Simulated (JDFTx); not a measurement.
## SiC (Moissanite 3C) under changes of volume

One of the cells (10.346 Å³/atom); the others are scaled copies at fixed shape and fractional positions:

```
CELL_PARAMETERS angstrom
0.00000 2.17900 2.17900
2.17900 0.00000 2.17900
2.17900 2.17900 0.00000
ATOMIC_POSITIONS crystal
Si 0.00000 0.00000 0.00000
C 0.75000 0.75000 0.75000
```

| Item | Value |
| --- | --- |
| Program | JDFTx 1.7.0 (patched build) |
| Functional | LDA |
| Potentials or basis | PseudoDojo-SR-LDA-0.4.1-standard with smoothed tails |
| Cutoff | 1116 eV |
| Density cutoff | 8925 eV |
| k mesh | 10 × 10 × 10 |
| Occupations | fermi-dirac, width 0.05 eV |
| Spin | no spin polarisation |

```csv
volume (Å³/atom),energy over the lowest point (meV/atom),pressure (GPa),gap on the mesh (eV)
9.725,11.55,9.7,1.28
9.932,2.48,4.3,1.30
10.139,0.00,-0.6,1.31
10.346,3.50,-4.9,1.33
10.553,?,?,?
10.760,26.21,-12.5,1.36
10.967,44.45,-15.8,1.37
```

Problem. What does the run at 10.553 Å³/atom give?

Solution. Energy over the lowest point 12.40 meV/atom; pressure -8.9 GPa; gap on the mesh 1.34 eV.

Worked out: A Birch-Murnaghan fit of order 3 (a polynomial in V^(-2/3)) to the other rows has its minimum at 10.12 Å³/atom with B0 = V·E''(V) = 228 GPa and B' = 3.9. It gives 12.41 meV/atom at 10.553 Å³/atom, against the run's 12.40, and -dE/dV = -8.9 GPa, against -8.9. A straight line through the other rows of the gap, of slope 0.755 eV per unit of ln V, gives 1.34 eV, against the run's 1.34.

Energies are extrapolated to zero smearing.

A mesh can miss the band edges.

Timing: 7 timed runs behind this (LDA equation of state; inputs of 2 atoms) needed 29 to 31 s of wall time each (median 30 s), on one thread of Arm Neoverse V2. Launch command: `jdftx -c 1 -i SiC.in -o SiC.out`. The hosts were shared with other jobs.
